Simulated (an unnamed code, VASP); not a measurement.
# One calculation of HfB, two programs

```
Hf B
1.0
     0.00000    2.31000    2.31000
     2.31000    0.00000    2.31000
     2.31000    2.31000    0.00000
Hf B
1 1
Direct
  0.49679 0.51141 0.50846
  0.99035 0.99461 0.99282
```

Change from the starting cell: atoms moved at random, drawn with an rms of 0.05 Å.

Alike in both runs: task single point; functional PBE; k mesh 10 × 10 × 10; occupations fermi-dirac, width 0.05 eV; no spin polarisation.

```csv
,VASP,unnamed code
version,VASP 6.6.1,unnamed code
potentials or method,"VASP PAW PBE potentials, release 64 (Hf_pv, B)",unnamed-code PAW
plane-wave cutoff (eV),520,420
valence electrons in the cell,13,29
```

|  | VASP | unnamed code | unnamed code less VASP |
| --- | --- | --- | --- |
| gap on the k mesh at the Fermi level (eV) | none | none | - |
| pressure (GPa) | 31.3 | 30.4 | -0.91 |
| largest component of the traceless stress (GPa) | 0.58 | 0.57 | -0.012 |
| rms of the force components (eV/Å) | 0.675 | 0.675 | +0.0001 |

Atom by atom the forces differ by 0.000 eV/Å (rms over components). A gap of «none» marks a metal or a gap that the smearing closes. The two sets of potentials don't hold the same shells in valence.

Spin-orbit coupling is left out, which matters for the levels of Hf.

How long it took:

- unnamed code: 35 s of wall time on 1 thread of an Intel Xeon at 2.3 GHz, started by `dft run input.yaml --threads 1 --pin off --max-ram 3584MiB --backend cpu --events-out ev --progress --plain --runs-dir out`.

Each time is that of a single run on a host shared with other jobs, which can slow it. A time includes anything else that the run computed. The unnamed code was a development build.
